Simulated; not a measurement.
## How far is PAW off for SrC$_{2}$?

```
Sr C
1.0
    -2.04889    2.04889    3.40667
     2.04889   -2.04889    3.40667
     2.04889    2.04889   -3.40667
Sr C
1 2
Direct
  0.00000 0.00000 0.00000
  0.40793 0.40793 0.00000
  0.59207 0.59207 0.00000
```

Atoms are numbered in the order listed.

Structure from Materials Project entry mp-2630 (possibly hypothetical), not relaxed further.

Methods: DFT, LDA, PAW with the program's default frozen-core files, scalar-relativistic; DFT, LDA, all-electron PAW with datasets made for the crystal, scalar-relativistic; DFT, LDA, all-electron LAPW, scalar-relativistic.

For PAW: a Γ-centred 10×10×10 k mesh, Fermi–Dirac smearing of 0.03 eV, cutoff 420 eV, no spin polarisation; the PAW files were made with PBE, and the program remakes their frozen cores for this functional. The crystal-made all-electron datasets (AE datasets) take a cutoff of 740 eV at this cell. LAPW targets a basis error of 1 meV/atom. The runs share mesh, smearing and spin set-up. Plane-wave (PAW) pressures include the program's estimate of the Pulay term.

Stress and pressure are positive in compression.

Spin–orbit coupling is left out, which moves gradients at and beside heavy atoms by some per cent and at worst by a factor of two.

Levels count from the top of the valence band.

```csv
quantity,PAW,AE datasets,LAPW
pressure (GPa),-3.61,-3.62,-3.61
stress xx (GPa),-3.34,-3.33,-3.32
stress zz (GPa),-4.16,-4.19,-4.19
"force on C2, z (eV/Å)",-0.024,-0.014,-0.014
band gap (eV),1.515,1.513,1.513
highest filled level at M (eV),-0.021,-0.021,-0.021
lowest empty level at M (eV),3.200,3.198,3.198
highest filled level at S0 (eV),-0.329,-0.328,-0.328
lowest empty level at S0 (eV),5.003,5.001,5.001
highest filled level at Γ (eV),-0.887,-0.888,-0.888
lowest empty level at Γ (eV),3.432,3.430,3.430
field gradient Vzz at Sr1 (10²¹ V/m²),?,-6.30,–
field gradient Vzz at C2 (10²¹ V/m²),?,?,–
```

(1) Fill in "PAW" for the row "field gradient Vzz at Sr1 (10²¹ V/m²)".

(2) Give the missing entry: row "field gradient Vzz at C2 (10²¹ V/m²)", column "AE datasets".

(3) What belongs in the row "field gradient Vzz at C2 (10²¹ V/m²)", column "PAW"?

Results:

(1) -6.37.

(2) -7.11.

(3) -6.95.

Cost: 3 timed runs behind this (inputs of 3 atoms) needed 31 s to 1.8 min of wall time each, on one thread (processor not recorded). The program was a development build.
